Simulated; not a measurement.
**Li₇Br₈: nudged elastic band, vacancy jump**

Theory: DFT PBEsol, scalar-relativistic, plane waves, PAW. The runs took a 420 eV cutoff, a Γ-centred 4×4×4 mesh and Gaussian smearing (0.05 eV). No spin polarisation.

3 inner image(s), climbing immediate, force tolerance 0.05 eV/Å, at most 60 iterations, fixed cell. The cell carries a charge of -1 e on a uniform background, with no finite-size correction, so the barrier is rough in so small a cell.

Time: 12 min on 4 threads of Arm Neoverse V2 (shared host), peak memory 2.8 GiB.

Command:
```bash
dft run input.yaml --threads 4 --pin off --max-ram 9216MiB --backend cpu --events-out ev --progress --plain --runs-dir out
```

Input:
```yaml
crystal:
  lattice:
    - [-2.0664122741, 3.5791310481, -6.6215844801]
    - [-2.0664122741, 3.5791310481, 6.6215844801]
    - [8.2656490963, 0.0, 0.0]
  atoms:
    - { symbol: Li, position: [0.214920963, 0.1068859172, 0.3218068802] }
    - { symbol: Li, position: [0.7332048651, 0.6197780832, 0.8379201862] }
    - { symbol: Li, position: [0.218142103, 0.1047153211, 0.8379201862] }
    - { symbol: Li, position: [0.14684069, 0.5148364864, 0.1712702269] }
    - { symbol: Li, position: [0.6564337405, 0.0244295369, 0.1712702269] }
    - { symbol: Li, position: [0.1421091383, 0.5186182989, 0.6607274372] }
    - { symbol: Li, position: [0.647352503, 0.0182455071, 0.6655980101] }
    - { symbol: Br, position: [0.9242064332, 0.4107165023, 0.3349229354] }
    - { symbol: Br, position: [0.4146131996, 0.9176263997, 0.3322395993] }
    - { symbol: Br, position: [0.9185335979, 0.4174819666, 0.8340228294] }
    - { symbol: Br, position: [0.4165408628, 0.9154892315, 0.8340228294] }
    - { symbol: Br, position: [0.8322202194, 0.8279991875, 0.165315847] }
    - { symbol: Br, position: [0.3373166594, 0.3330956275, 0.165315847] }
    - { symbol: Br, position: [0.8330097815, 0.8335352005, 0.6665449819] }
    - { symbol: Br, position: [0.336804436, 0.3309642075, 0.6677686436] }
total_charge: -1
basis:
  ecutwfc: 420
kpoints:
  mp_grid: { grid: [4, 4, 4] }
hamiltonian:
  xc: pbesol
scf:
  occupations: { method: gaussian, width: 0.05 }
output:
  forces: true
neb:
  images: 3
  f_tol: 0.05
  max_iterations: 60
  order_check: false
  final_atoms:
    - { symbol: Li, position: [0.2351634998, 0.1031592408, 0.3287296868] }
    - { symbol: Li, position: [0.7317545097, 0.6026475557, 0.8344020653] }
    - { symbol: Li, position: [0.2313816559, 0.1078908971, 0.839272553] }
    - { symbol: Li, position: [-0.274429554, 0.593566187, 0.3287296868] }
    - { symbol: Li, position: [0.643114006, 0.0350791247, 0.1781931307] }
    - { symbol: Li, position: [0.1302218728, 0.5167950246, 0.6620798726] }
    - { symbol: Li, position: [0.645284848, 0.0318579997, 0.6620798726] }
    - { symbol: Br, position: [0.9220009795, 0.4177798816, 0.3346842092] }
    - { symbol: Br, position: [0.4169043276, 0.9126832297, 0.3346842092] }
    - { symbol: Br, position: [0.9164648195, 0.4169903529, 0.8334551724] }
    - { symbol: Br, position: [0.419035653, 0.9131955318, 0.8322311848] }
    - { symbol: Br, position: [0.8323736535, 0.8353868632, 0.1677605167] }
    - { symbol: Br, position: [0.3392834501, 0.3257936184, 0.1650770685] }
    - { symbol: Br, position: [0.8345107629, 0.8334590107, 0.6659770524] }
    - { symbol: Br, position: [0.3325180416, 0.3314662895, 0.6659770524] }
  climbing: immediate
```

Output (its end):
```
...
    - [-2.0664122741, 3.5791310481, 6.6215844801]
    - [8.2656490963, 0.0, 0.0]
  atoms:
    - { symbol: Li, position: [0.23986119619049867, 0.14088414537978927, 0.3268479697689143] }
    - { symbol: Li, position: [0.718100624545702, 0.6277042266962687, 0.816157155898334] }
    - { symbol: Li, position: [0.2288391826773258, 0.10753193716437623, 0.8494575888277931] }
    - { symbol: Li, position: [-0.12989983973396158, 0.5552261071580815, 0.17561139895496158] }
    - { symbol: Li, position: [0.6146456187326357, 0.014408128852204494, 0.18819452181956098] }
    - { symbol: Li, position: [0.1320028056409525, 0.5100605258561286, 0.6982086150917671] }
    - { symbol: Li, position: [0.6255355365354118, 0.015281128037247071, 0.6640904850060316] }
    - { symbol: Br, position: [0.9352674874426508, 0.38106415462297605, 0.3620665433793245] }
    - { symbol: Br, position: [0.3771673952310803, 0.9012519890076447, 0.3408694270132559] }
    - { symbol: Br, position: [0.8876392479420441, 0.41696325257391603, 0.8572980958022497] }
    - { symbol: Br, position: [0.4085058002719819, 0.8992287972303425, 0.8408199151925471] }
    - { symbol: Br, position: [0.8390068387559196, 0.8497208230075971, 0.15498164738708287] }
    - { symbol: Br, position: [0.40819787443062905, 0.3496344334528291, 0.175764645258485] }
    - { symbol: Br, position: [0.840173473838494, 0.8555254571139989, 0.6648205362449985] }
    - { symbol: Br, position: [0.3347059500986366, 0.33243236787160046, 0.676478121079694] }
```

The run converged.

Final band:

```tsv
image	s (Å)	ΔE (eV)
0	0.000	0.000
1	0.928	0.176
2	1.855	0.263
3	2.783	0.385
4	4.979	0.000
```

Highest image over the start 0.385 eV, over the end 0.385 eV. The order of the saddle wasn't checked, and a path that keeps a symmetry can read too high.

By iteration:

```tsv
iteration	largest band force component (eV/Å)	highest image (eV)
1	19.422	7.379
2	12.532	4.511
3	8.359	2.847
4	6.344	2.027
5	3.835	1.198
6	2.349	0.740
7	1.154	0.414
8	4.095	0.341
9	2.197	0.370
10	0.803	0.402
11	0.283	0.439
12	0.338	0.433
13	0.182	0.404
14	0.064	0.389
15	0.020	0.385
```

Images of the last band (Å, true forces in eV/Å):

```xyz
15
Lattice="-2.066 3.579 -6.622 -2.066 3.579 6.622 8.266 0.000 0.000" Properties=species:S:1:pos:R:3:forces:R:3 pbc="T T T" image=0 dE_eV=0.0000
Li    1.995    1.152   -0.715   -0.004   -0.002    0.010
Li    4.130    4.843   -0.751    0.000    0.001    0.005
Li    6.259    1.156   -0.751    0.000   -0.001    0.005
Li    0.048    2.368    2.437   -0.001    0.005   -0.001
Li    0.009    2.437   -4.185    0.004   -0.003   -0.001
Li    4.096    2.365    2.493    0.007    0.004   -0.001
Li    4.126    2.382   -4.166   -0.004   -0.002    0.015
Br    0.010    4.778   -3.400   -0.008   -0.004   -0.001
Br   -0.007    4.768    3.331    0.004    0.002   -0.003
Br    4.133    4.782   -3.318   -0.003   -0.002   -0.009
Br    4.141    4.768    3.304   -0.003   -0.001   -0.009
Br   -2.064    5.942   -0.028   -0.004    0.001    0.000
Br   -0.019    2.399   -0.028   -0.001   -0.004    0.000
Br    2.066    5.965    0.003    0.008    0.005   -0.008
Br    4.140    2.390   -0.039    0.004    0.002   -0.003
15
Lattice="-2.066 3.579 -6.622 -2.066 3.579 6.622 8.266 0.000 0.000" Properties=species:S:1:pos:R:3:forces:R:3 pbc="T T T" image=1 dE_eV=0.1758
Li    1.923    1.266   -0.610    0.008   -0.017    0.012
Li    4.018    4.826   -0.708    0.018    0.002   -0.001
Li    6.339    1.212   -0.758    0.008   -0.001    0.023
Li    0.169    2.271    3.224   -0.034    0.035   -0.212
Li    0.111    2.303   -4.299   -0.009    0.011   -0.032
Li    4.219    2.342    2.444   -0.018    0.004    0.009
Li    4.172    2.337   -4.164    0.005    0.000    0.003
Br    0.197    4.630   -3.471    0.007   -0.013    0.049
Br    0.058    4.763    3.411   -0.012    0.031    0.010
Br    4.151    4.702   -3.249   -0.019   -0.003    0.002
Br    4.217    4.737    3.256    0.005    0.006    0.020
Br   -2.115    5.960   -0.178    0.018   -0.006   -0.009
Br   -0.049    2.440    0.169    0.012   -0.037    0.110
Br    2.002    6.018    0.008    0.011   -0.009    0.003
Br    4.166    2.389   -0.061    0.000   -0.002    0.012
15
Lattice="-2.066 3.579 -6.622 -2.066 3.579 6.622 8.266 0.000 0.000" Properties=species:S:1:pos:R:3:forces:R:3 pbc="T T T" image=2 dE_eV=0.2633
Li    1.932    1.308   -0.601    0.010   -0.011    0.012
Li    3.982    4.796   -0.663    0.005   -0.007   -0.008
Li    6.346    1.195   -0.787    0.007   -0.005    0.007
Li    0.320    2.131    4.027   -0.016    0.063   -0.061
Li    0.179    2.250   -4.128   -0.007   -0.006   -0.011
Li    4.314    2.309    2.465   -0.013    0.003    0.000
Li    4.189    2.314   -4.114    0.008    0.001    0.001
Br    0.211    4.653   -3.589   -0.008   -0.004    0.020
Br    0.136    4.634    3.434    0.000    0.006    0.005
Br    4.256    4.691   -3.200   -0.012    0.001   -0.004
Br    4.233    4.695    3.242    0.001   -0.002    0.006
Br   -2.138    5.969   -0.089    0.013   -0.008   -0.004
Br   -0.060    2.549   -0.161    0.008   -0.021    0.032
Br    1.998    6.030    0.051    0.004   -0.006   -0.001
Br    4.197    2.372   -0.045    0.000   -0.005    0.005
15
Lattice="-2.066 3.579 -6.622 -2.066 3.579 6.622 8.266 0.000 0.000" Properties=species:S:1:pos:R:3:forces:R:3 pbc="T T T" image=3 dE_eV=0.3853
Li    1.915    1.363   -0.655    0.005    0.000    0.007
Li    3.965    4.817   -0.599   -0.007   -0.002   -0.009
Li    6.326    1.204   -0.803   -0.003   -0.005   -0.005
Li    0.573    1.522    4.537    0.026   -0.002   -0.006
Li    0.256    2.251   -3.975   -0.010    0.001    0.020
Li    4.444    2.298    2.503    0.001    0.003   -0.001
Li    4.165    2.294   -4.041    0.009    0.007    0.001
Br    0.273    4.711   -3.670    0.000   -0.004   -0.004
Br    0.176    4.576    3.470   -0.004   -0.002    0.001
Br    4.390    4.669   -3.117   -0.011   -0.007    0.005
Br    4.248    4.681    3.249    0.010    0.003    0.010
Br   -2.209    6.044    0.071   -0.004    0.006   -0.009
Br   -0.113    2.712   -0.388   -0.003    0.001   -0.010
Br    1.991    6.069    0.102   -0.003    0.002   -0.002
Br    4.213    2.388   -0.015   -0.007   -0.001    0.003
15
Lattice="-2.066 3.579 -6.622 -2.066 3.579 6.622 8.266 0.000 0.000" Properties=species:S:1:pos:R:3:forces:R:3 pbc="T T T" image=4 dE_eV=0.0000
Li    2.018    1.211   -0.874    0.001   -0.005   -0.001
Li    4.139    4.776   -0.855    0.004    0.002    0.015
Li    6.236    1.214   -0.818   -0.007   -0.004   -0.001
Li    2.058    1.142    5.748   -0.004    0.003   -0.001
Li    0.071    2.427   -4.026    0.004    0.002    0.010
Li    4.136    2.316    2.560    0.000   -0.001    0.005
Li    4.073    2.424   -4.062    0.000    0.001    0.005
Br   -0.002    4.795   -3.339    0.004   -0.001    0.000
Br    0.019    4.759    3.283    0.001    0.004    0.000
Br    4.134    4.773   -3.307   -0.008   -0.005   -0.008
Br    4.126    4.768    3.272   -0.004   -0.002   -0.003
Br   -2.060    5.969    0.020   -0.004   -0.002   -0.003
Br   -0.010    2.380   -0.089    0.008    0.004   -0.001
Br    2.058    5.970   -0.007    0.003    0.001   -0.009
Br    4.133    2.376   -0.007    0.003    0.002   -0.009
```